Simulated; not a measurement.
## Choice of functional: Si

```
CELL_PARAMETERS angstrom
-2.25100 2.36850 1.27500
2.25100 -2.36850 1.27500
2.25100 2.36850 -1.27500
ATOMIC_POSITIONS crystal
Si 0.80700 0.55700 0.25000
Si 0.19300 0.44300 0.75000
```

Atom numbers follow the list: Si1, Si2.

The cell comes from COD entry 9011656, which wasn't checked; take it as a given geometry.

One fixed cell is solved with several functionals by LAPW (all electrons), scalar-relativistically. A positive pressure means that the functional wants a larger cell.

Sampling and basis: a Γ-centred 16×16×16 k mesh, Fermi–Dirac smearing of 0.05 eV, basis error target 0.5 meV/atom, no spin polarisation.

```csv
setting,P (GPa),"lowest level at Γ above −25 eV, from the valence-band top or, without a gap, the Fermi level (eV)"
PBE,?,-14.81
LDA,10.79,-14.75
PBEsol,12.91,-14.81
r²SCAN,?,-15.63
```

Problem. What belongs in the row "PBE", column "P (GPa)"?

Solution. 15.74.

Problem. What belongs in the row "r²SCAN", column "P (GPa)"?

Solution. 14.72.

Cost: 4 timed runs behind this (inputs of 2 atoms) took 15 to 54 s of wall time each, on one thread of AMD EPYC 9R45 (Zen 5), where recorded. Some hosts were shared, so the times are rough. The program was a development build.
